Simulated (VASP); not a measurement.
The system is LiBi.

```xyz
2
Lattice="3.3206 0.0000 0.0000 0.0000 3.3206 0.0000 0.0000 0.0000 4.3198" Properties=species:S:1:pos:R:3 pbc="T T T"
Bi    0.0000    0.0000    0.0000
Li    1.6603    1.6603    2.1599
```

The cell comes from a database or a generator and needn't be the stable form of this composition.

| Item | Value |
| --- | --- |
| Program | VASP 6.6.1 |
| Task | single point |
| Functional | PBE |
| Potentials or basis | VASP PAW PBE potentials, release 64 (Bi_d, Li_sv) |
| Cutoff | 520 eV |
| k mesh | 8 × 8 × 6 |
| Occupations | fermi-dirac, width 0.05 eV |
| Spin | no spin polarisation |

On this cell: largest force under 0.003 eV/Å; band gap on the k mesh none (metal or under the smearing width).

The same run follows on a disturbed copy (atoms moved at random, drawn with an rms of 0.05 Å):

```
Bi Li
1.0
     3.32059    0.00000    0.00000
     0.00000    3.32059    0.00000
     0.00000    0.00000    4.31979
Bi Li
1 1
Direct
  0.00374 0.99015 0.99221
  0.50324 0.50715 0.49571
```

Task: What changes?

Result: The energy (extrapolated to zero smearing) moves by +0.7 meV/atom; largest force 0.047 eV/Å; band gap on the k mesh none (metal or under the smearing width).

Forces in eV/Å, atoms in the order of the input:
```
Bi  -0.001  0.041  0.023
Li   0.001 -0.041 -0.023
```

Caveats: spin-orbit coupling is left out, which moves the levels of the heavy elements.

Cost: of two timed runs behind this (PBE single point; inputs of 2 atoms), the shorter took 65 s of wall time and the longer 3.3 min, on one MPI rank of Intel Xeon Platinum 8488C (Sapphire Rapids). Launch command: `mpirun -np 1 vasp_std > vasp.out`. The hosts were shared with other jobs.
